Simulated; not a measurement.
TiOs:

```
Os Ti
1.0
     3.08000    0.00000    0.00000
     0.00000    3.08000    0.00000
     0.00000    0.00000    3.08000
Os Ti
1 1
Direct
  0.00000 0.00000 0.00000
  0.50000 0.50000 0.50000
```

| Property | Result |
| --- | --- |
| Program | unnamed code |
| Task | relaxation of cell and atoms |
| Functional | PBEsol |
| Potentials or basis | built-in PAW |
| Cutoff | 420 eV (not typed: the program's choice for these potentials) |
| k mesh | 7 × 7 × 7 |
| Occupations | fermi-dirac, width 0.05 eV |
| Spin | spin-orbit coupling, no magnetisation |

At the start: volume 14.61 Å³/atom.

Question: Where does the relaxation end?

Answer: It ends after 4 steps and the volume is 14.38 Å³/atom (-1.6 %); space group Pm-3m (No. 221, to 0.05 Å).

Step by step:
```csv
step,energy change (eV),largest force (eV/Å),volume (Å³)
1,0.0000,0.0000,29.22
2,-0.0059,0.0000,28.78
3,-0.0059,0.0000,28.76
4,-0.0058,0.0000,28.76
```

Final structure:
```
CELL_PARAMETERS angstrom
3.06388 0.00000 0.00000
0.00000 3.06388 0.00000
0.00000 0.00000 3.06388
ATOMIC_POSITIONS crystal
Os 0.00000 0.00000 0.00000
Ti 0.50000 0.50000 0.50000
```

Caveat: the plane-wave basis is chosen anew once the cell has moved, so the energies of steps on either side of that aren't comparable; the PAW data sets come from PBE, with cores solved anew for the run's functional, which leaves a small shift of forces and pressure.

The PBEsol cell relaxation with spin-orbit coupling behind this (2 atoms in its input) needed 17 s of wall time on 2 threads of AMD EPYC 7R43 (Zen 3), with a peak memory of 0.51 GiB. The command was `dft run input.yaml --threads 2 --pin off --max-ram 5632MiB --backend cpu --events-out ev --progress --plain --runs-dir out`. The host was shared, and the program was a development build.
